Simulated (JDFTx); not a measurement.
# HgS (F-43m) in JDFTx: band structure with HLE16

Aim: the band structure of HgS with HLE16.

All numbers are computed with JDFTx 1.7.0 (patched build); they aren't measurements. Logs are shortened: lines on timing, memory, paths and dates and some standing lists are left out, and cuts for length are marked. The log counts tension as positive stress, the text compression.

### Step 1. Starting point

The structure is cubic, space group F-43m (No. 216). Conventional cell: a = 5.852 Å, b = 5.852 Å, c = 5.852 Å, α = 90.00°, β = 90.00°, γ = 90.00°. Hg (site symmetry -43m) has 4 S at 2.53 Å as nearest neighbours. Around S (site symmetry -43m) lie 4 Hg at 2.53 Å.

Measurements of this composition are mostly on another form, of space group No. 152.

### Step 2. Band structure, HLE16

The input, bands.in:

```
lattice \
    0.0000000000     5.5290551817     5.5290551817 \
    5.5290551817     0.0000000000     5.5290551817 \
    5.5290551817     5.5290551817     0.0000000000
coords-type Cartesian
ion Hg     0.0000000000     0.0000000000     0.0000000000 1
ion S      8.2935827726     8.2935827726     8.2935827726 1

ion-species pseudo/Hg.upf
ion-species pseudo/S.upf
elec-cutoff 33 264
elec-ex-corr gga-hle16
elec-smearing Fermi 0.0018374661
elec-n-bands 19
electronic-minimize nIterations 30 energyDiffThreshold 1e-06
davidson-band-ratio 1.3
forces-output-coords Cartesian
include path.kpoints
symmetries none
fix-electron-density run.$VAR

dump-name bands.$VAR
dump End Ecomponents EigStats BandEigs Kpoints Forces
```

The input, path.kpoints:

```
kpoint +0.0000000000 +0.0000000000 +0.0000000000 0.020000000000
kpoint +0.0714285714 +0.0000000000 +0.0714285714 0.020000000000
kpoint +0.1428571429 +0.0000000000 +0.1428571429 0.020000000000
kpoint +0.2142857143 +0.0000000000 +0.2142857143 0.020000000000
kpoint +0.2857142857 +0.0000000000 +0.2857142857 0.020000000000
kpoint +0.3571428571 +0.0000000000 +0.3571428571 0.020000000000
kpoint +0.4285714286 +0.0000000000 +0.4285714286 0.020000000000
kpoint +0.5000000000 +0.0000000000 +0.5000000000 0.020000000000
kpoint +0.5000000000 +0.0833333333 +0.5833333333 0.020000000000
kpoint +0.5000000000 +0.1666666667 +0.6666666667 0.020000000000
kpoint +0.5000000000 +0.2500000000 +0.7500000000 0.020000000000
kpoint +0.4375000000 +0.3125000000 +0.7500000000 0.020000000000
kpoint +0.3750000000 +0.3750000000 +0.7500000000 0.020000000000
kpoint +0.3281250000 +0.3281250000 +0.6562500000 0.020000000000
kpoint +0.2812500000 +0.2812500000 +0.5625000000 0.020000000000
kpoint +0.2343750000 +0.2343750000 +0.4687500000 0.020000000000
kpoint +0.1875000000 +0.1875000000 +0.3750000000 0.020000000000
kpoint +0.1406250000 +0.1406250000 +0.2812500000 0.020000000000
kpoint +0.0937500000 +0.0937500000 +0.1875000000 0.020000000000
kpoint +0.0468750000 +0.0468750000 +0.0937500000 0.020000000000
kpoint +0.0000000000 +0.0000000000 +0.0000000000 0.020000000000
kpoint +0.0833333333 +0.0833333333 +0.0833333333 0.020000000000
kpoint +0.1666666667 +0.1666666667 +0.1666666667 0.020000000000
kpoint +0.2500000000 +0.2500000000 +0.2500000000 0.020000000000
kpoint +0.3333333333 +0.3333333333 +0.3333333333 0.020000000000
kpoint +0.4166666667 +0.4166666667 +0.4166666667 0.020000000000
kpoint +0.5000000000 +0.5000000000 +0.5000000000 0.020000000000
kpoint +0.5250000000 +0.4500000000 +0.5250000000 0.020000000000
kpoint +0.5500000000 +0.4000000000 +0.5500000000 0.020000000000
kpoint +0.5750000000 +0.3500000000 +0.5750000000 0.020000000000
kpoint +0.6000000000 +0.3000000000 +0.6000000000 0.020000000000
kpoint +0.6250000000 +0.2500000000 +0.6250000000 0.020000000000
kpoint +0.5625000000 +0.2500000000 +0.6875000000 0.020000000000
kpoint +0.5000000000 +0.2500000000 +0.7500000000 0.020000000000
kpoint +0.5000000000 +0.2916666667 +0.7083333333 0.020000000000
kpoint +0.5000000000 +0.3333333333 +0.6666666667 0.020000000000
kpoint +0.5000000000 +0.3750000000 +0.6250000000 0.020000000000
kpoint +0.5000000000 +0.4166666667 +0.5833333333 0.020000000000
kpoint +0.5000000000 +0.4583333333 +0.5416666667 0.020000000000
kpoint +0.5000000000 +0.5000000000 +0.5000000000 0.020000000000
kpoint +0.4791666667 +0.4791666667 +0.5416666667 0.020000000000
kpoint +0.4583333333 +0.4583333333 +0.5833333333 0.020000000000
kpoint +0.4375000000 +0.4375000000 +0.6250000000 0.020000000000
kpoint +0.4166666667 +0.4166666667 +0.6666666667 0.020000000000
kpoint +0.3958333333 +0.3958333333 +0.7083333333 0.020000000000
kpoint +0.3750000000 +0.3750000000 +0.7500000000 0.020000000000
kpoint +0.6250000000 +0.2500000000 +0.6250000000 0.020000000000
kpoint +0.5833333333 +0.1666666667 +0.5833333333 0.020000000000
kpoint +0.5416666667 +0.0833333333 +0.5416666667 0.020000000000
kpoint +0.5000000000 +0.0000000000 +0.5000000000 0.020000000000
```

Potentials or basis: PseudoDojo-SR-PBE-0.5-standard.

Started as:

```bash
> jdftx -c 1 -i bands.in -o bands.out
```

Output:

```text
*************** JDFTx 1.7.0 (patched build) ***************

Input parsed successfully to the following command list (including defaults):
[... the input with its defaults ...]

---------- Initializing the Grid ----------
R =
[            0      5.52906      5.52906  ]
[      5.52906            0      5.52906  ]
[      5.52906      5.52906            0  ]
unit cell volume = 338.051
G =
[  -0.568197   0.568197   0.568197  ]
[   0.568197  -0.568197   0.568197  ]
[   0.568197   0.568197  -0.568197  ]
Minimum fftbox size, Smin = [  60  60  60  ]
Chosen fftbox size, S = [  60  60  60  ]

---------- Initializing tighter grid for wavefunction operations ----------
R =
[            0      5.52906      5.52906  ]
[      5.52906            0      5.52906  ]
[      5.52906      5.52906            0  ]
unit cell volume = 338.051
G =
[  -0.568197   0.568197   0.568197  ]
[   0.568197  -0.568197   0.568197  ]
[   0.568197   0.568197  -0.568197  ]
Minimum fftbox size, Smin = [  44  44  44  ]
Chosen fftbox size, S = [  48  48  48  ]

---------- Exchange Correlation functional ----------
Initialized LibXC exchange-correlation functional 'high local exchange 2016'

---------- Setting up pseudopotentials ----------
Width of ionic core gaussian charges (only for fluid interactions / plotting) set to 0

Reading pseudopotential file 'pseudo/Hg.upf':
  'Hg' pseudopotential, 'PBE' functional
  Generated using ONCVPSP code by D. R. Hamann
  20 valence electrons, 4 orbitals, 7 projectors, 1001 radial grid points, with lMax = 3
    5S    l: 0   occupation:  2.0   eigenvalue: -4.343127
    5P    l: 1   occupation:  6.0   eigenvalue: -2.444413
    5D    l: 2   occupation: 10.0   eigenvalue: -0.362364
    6S    l: 0   occupation:  2.0   eigenvalue: -0.250516
  Core radius for overlap checks: 1.57 bohrs.

Reading pseudopotential file 'pseudo/S.upf':
  'S' pseudopotential, 'PBE' functional
  Generated using ONCVPSP code by D. R. Hamann
  6 valence electrons, 2 orbitals, 6 projectors, 1001 radial grid points, with lMax = 2
    3S    l: 0   occupation:  2.0   eigenvalue: -0.634163
    3P    l: 1   occupation:  4.0   eigenvalue: -0.257567
  Core radius for overlap checks: 1.43 bohrs.

Initialized 2 species with 2 total atoms.

Folded 50 k-points by 1x1x1 to 50 k-points.

---------- Setting up k-points, bands, fillings ----------
No reducable k-points.
Computing the number of bands and number of electrons
Calculating initial fillings.
nElectrons:  26.000000   nBands: 19   nStates: 50

----- Setting up reduced wavefunction bases (one per k-point) -----
average nbasis = 3064.500 , ideal nbasis = 3060.890

---------- Setting up ewald sum ----------
Optimum gaussian width for ewald sums = 2.511201 bohr.
Real space sum over 1331 unit cells with max indices [  5  5  5  ]
Reciprocal space sum over 2197 terms with max indices [  6  6  6  ]

---------- Allocating electronic variables ----------
Reading n from file 'run.n' ... done
Initializing wave functions:  linear combination of atomic orbitals
Note: number of bands (19) exceeds available atomic orbitals (14)

----------- Band structure minimization -------------
Minimization will be done independently for each quantum number.

---- Minimization of quantum number:     0  [ +0.0000000 +0.0000000 +0.0000000 ]  0.040000000 ----
BandDavidson: Iter:   0  Eband: -0.254288202837063
BandDavidson: Iter:   1  Eband: -0.291398191405462  dEband: -3.710999e-02
BandDavidson: Iter:   2  Eband: -0.301932718690422  dEband: -1.053453e-02
BandDavidson: Iter:   3  Eband: -0.304066362562427  dEband: -2.133644e-03
[... 793 lines of inner loops ...]
BandDavidson: Iter:  10  Eband: -0.302459610625398  dEband: -1.846240e-06
BandDavidson: Iter:  11  Eband: -0.302460317769944  dEband: -7.071445e-07
BandDavidson: Converged (dEband<1.000000e-06)
	FillingsUpdate:  mu: +0.222576171  nElectrons: 26.000000
WARNING: these k-points are no uniform mesh, so that mu and the fillings of partly filled bands are only those of these points: take mu from the calculation that made the density or potential.

Dumping 'bands.eigStats' ...
	eMin: -4.102836 at state 0 ( [ +0.000000 +0.000000 +0.000000 ] spin 0 )
	HOMO: +0.209900 at state 20 ( [ +0.000000 +0.000000 +0.000000 ] spin 0 )
	mu  : +0.222576
	LUMO: +0.232748 at state 0 ( [ +0.000000 +0.000000 +0.000000 ] spin 0 )
	eMax: +0.703316 at state 34 ( [ +0.500000 +0.291667 -0.291667 ] spin 0 )
	HOMO-LUMO gap: +0.022848
	Optical gap  : +0.022848 at state 20 ( [ +0.000000 +0.000000 +0.000000 ] spin 0 )
Done!
[note: mu, HOMO and LUMO in a band run belong to the points of the path alone and aren't those of the crystal]
```

Wall time 55 s (1 thread of Arm Neoverse V2, shared host); peak memory 0.11 GiB.

Results:

```
Band gap along the path : 0.62 eV, direct
```

Levels at the corners of the path, in eV from the valence-band top:
```tsv
point	band 10	band 11	band 12	band 13	band 14	band 15	band 16	band 17
Γ	-7.09	0.00	0.00	0.00	0.62	7.11	7.11	7.11
X	-6.52	-4.57	-1.86	-1.86	3.83	5.25	10.55	11.26
W	-6.33	-4.67	-2.12	-1.91	4.20	6.90	8.19	9.80
K	-6.40	-4.63	-2.26	-1.52	3.94	6.28	9.57	10.08
Γ	-7.09	0.00	0.00	0.00	0.62	7.11	7.11	7.11
L	-6.64	-4.70	-0.79	-0.79	2.53	7.87	7.87	8.71
U	-6.40	-4.63	-2.26	-1.52	3.94	6.28	9.57	10.08
W	-6.33	-4.67	-2.12	-1.91	4.20	6.90	8.19	9.80
L	-6.64	-4.70	-0.79	-0.79	2.53	7.87	7.87	8.71
K	-6.40	-4.63	-2.26	-1.52	3.94	6.28	9.57	10.08
U	-6.40	-4.63	-2.26	-1.52	3.94	6.28	9.57	10.08
X	-6.52	-4.57	-1.86	-1.86	3.83	5.25	10.55	11.26
```

Caveat: the potentials were made for a functional far from this one; spin-orbit coupling is left out, which moves the levels of the heavy elements.
